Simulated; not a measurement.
Space group Pm-3m (No. 221). a = 4.182 Å, b = 4.182 Å, c = 4.182 Å, α = 90.00°, β = 90.00°, γ = 90.00°
```tsv
atom	site	symmetry	x	y	z
K	1a	m-3m	0.0000	0.0000	0.0000
V	1b	m-3m	0.5000	0.5000	0.5000
F	3c	4/mm.m	0.5000	0.5000	0.0000
```

Equation of state of this KVF3 structure (not necessarily the ground state), with shape and atoms relaxed at each volume where symmetry leaves them free. Computed with DFT PBE, scalar-relativistic, plane waves, PAW.

Plane waves to 420 eV, a k mesh through Γ of 8×8×8 on the computed 5-atom cell and Gaussian smearing (0.02 eV); collinear spin.

| V (Å³/atom) | E − E(largest V) (meV/atom) | P (GPa) | gap on mesh (eV) |
| --- | --- | --- | --- |
| 12.869 | 31.87 | 11.82 | 0.84 |
| 13.308 | 4.75 | 8.08 | 0.82 |
| 13.747 | -12.93 | 4.93 | 0.81 |
| 14.185 | -22.71 | 2.28 | 0.80 |
| 14.624 | -25.73 | 0.04 | 0.80 |
| 15.063 | -23.24 | -1.85 | 0.81 |
| 15.502 | -15.88 | -3.45 | 0.82 |
| 16.087 | 0.00 | -5.20 | 0.82 |

**Question.** Fit a third-order Birch–Murnaghan equation to E(V).

**Answer.** V0 = 14.63 Å³/atom, B0 = 68 GPa, B0' = 4.7.

The cell holds one magnetic atom, so it can only be ferromagnetic; an antiferromagnetic order may lie lower.

Symmetry holds off the tilts and polar distortions that many cubic perovskites undergo.

Wall times with 5 atoms in the input, where recorded: PBE single point (7 runs), 26 to 42 s each; PBE cell relaxation, 44 s. They ran on one thread (processor not recorded). This isn't a like-for-like benchmark. The program was a development build.
